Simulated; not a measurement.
# CuPd: the effect of functional

The system is CuPd.

```xyz
2
Lattice="1.3724 0.7924 4.2745 -1.3724 0.7924 4.2745 0.0000 -1.5847 4.2745" Properties=species:S:1:pos:R:3 pbc="T T T"
Pd    0.0000    0.0000    6.4117
Cu    0.0000    0.0000    0.0000
```

The cell comes from a database or a generator and needn't be the stable form of this composition.

The cell isn't the ideal one: volume scaled by 1.04.

Alike in all runs:

* Program: an electronic-structure code
* Task: single point
* Potentials or basis: built-in PAW
* k mesh: 11 × 11 × 11
* Occupations: fermi-dirac, width 0.05 eV
* Spin: no spin polarisation

| functional | cutoff | pressure (GPa) |
| --- | --- | --- |
| LDA | 420 eV (not typed: the program's choice for these potentials) | ? |
| PBEsol | 420 eV (not typed: the program's choice for these potentials) | -9.8 |
| r2SCAN | 500 eV (not typed: the program's choice for these potentials) | -6.6 |

What does the run with functional LDA give?

Pressure -15.2 GPa.

Caveats: the PAW data sets come from PBE, with cores solved anew for the run's functional, which leaves a small shift of forces and pressure.

Runs at the PBE level aren't shown here.

Wall-clock times with 2 atoms in the input: LDA single point, 7.8 s; PBEsol single point, 8.5 s; r2SCAN single point, 10 s. They ran on one thread of Intel Xeon at 2.3 GHz. Each time covers all that its run computed. The hosts were shared, so the times are rough. The program was a development build.
